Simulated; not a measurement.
SCF questions for Er

Er is taken as a measured crystal structure (space group P6_3/mmc), 2 atoms in the cell. Source: COD entry 9008496; it may be a high-temperature, high-pressure or metastable form.

```
CELL_PARAMETERS angstrom
3.55000 0.00000 0.00000
-1.77500 3.07439 0.00000
0.00000 0.00000 5.59000
ATOMIC_POSITIONS crystal
Er 0.33333 0.66667 0.25000
Er 0.66667 0.33333 0.75000
```

Atoms are numbered from 1 in the order listed.

All numbers below come from a development build ahead of 0.2.0, DFT, PBE, PAW, plane waves, scalar-relativistic.

```
Plane-wave cutoff : 420 eV
k-point mesh      : 8×8×5 (Γ-centred)
Occupations       : Fermi–Dirac smearing, 0.1 eV
Spin              : off
```

The starting density is a sum of atomic densities corrected by a trained network, so it is already close to self-consistency.

Spin–orbit coupling is left out, so orbital moments of the f shell are missing. A semilocal functional without U tends to delocalise d and f electrons. Spin is off, though the compound may be magnetic.

Default run: converged in 9 iterations, with no gap on the k-mesh. The search for lower states is off, and runs that name a mixer don't switch to direct minimisation.

Question: What happens with Anderson, β 0.02, history 2, no preconditioner (limit 50 iterations)?

Answer: Not converged after 50 iterations. The density has nearly settled (residual 1.4e-07 eV after 50 iterations), but the on-site occupations lag behind it.

Question: Change to density-residual threshold 1e-3 eV. Does it converge, and to what?

Answer: Converged in 6 iterations: the same free energy, the program's other tests kept it going past the loose threshold.

Question: Change to Fermi–Dirac width 0.003 eV, no switch to direct minimisation (limit 50 iterations). Does it converge, and to what?

Answer: Converged in 15 iterations: free energy shifted by +382 meV/atom, zero-width estimate shifted by +116 meV/atom, pressure 1.6 GPa against 3.0.

Question: Outcome with Anderson, β 0.02, history 4, no preconditioner (limit 50 iterations)?

Answer: Converged in 26 iterations: the same free energy.

Question: Change to Anderson, β 1.2, history 8 (limit 50 iterations). Does it converge, and to what?

Answer: Input refused. invalid value for `scf.mixing.beta`: must be finite and in (0, 1]; got 1.2

Question: Rank these settings by the iterations they needed, fewest first.
A. Broyden, β 0.3, history 4, no preconditioner
B. default SCF settings
C. Broyden, β 0.5, preconditioner Kerker
D. Broyden, β 0.5, preconditioner LDOS
E. Anderson, β 0.02, history 4, no preconditioner

Answer: B (9), A (11), D (12), C (14), E (26).

Timing: 8 of the runs behind this (inputs of 2 atoms; 1 unconverged or failed) lasted 1.4 to 4.8 s of wall time each (median 2.2 s), on 2 threads of Arm Neoverse V1. Launch command: `dft run input.yaml --threads 2 --pin off --max-ram 5120MiB --backend cpu --events-out ev --progress --plain --runs-dir out`. The hosts were shared, so the times are rough.
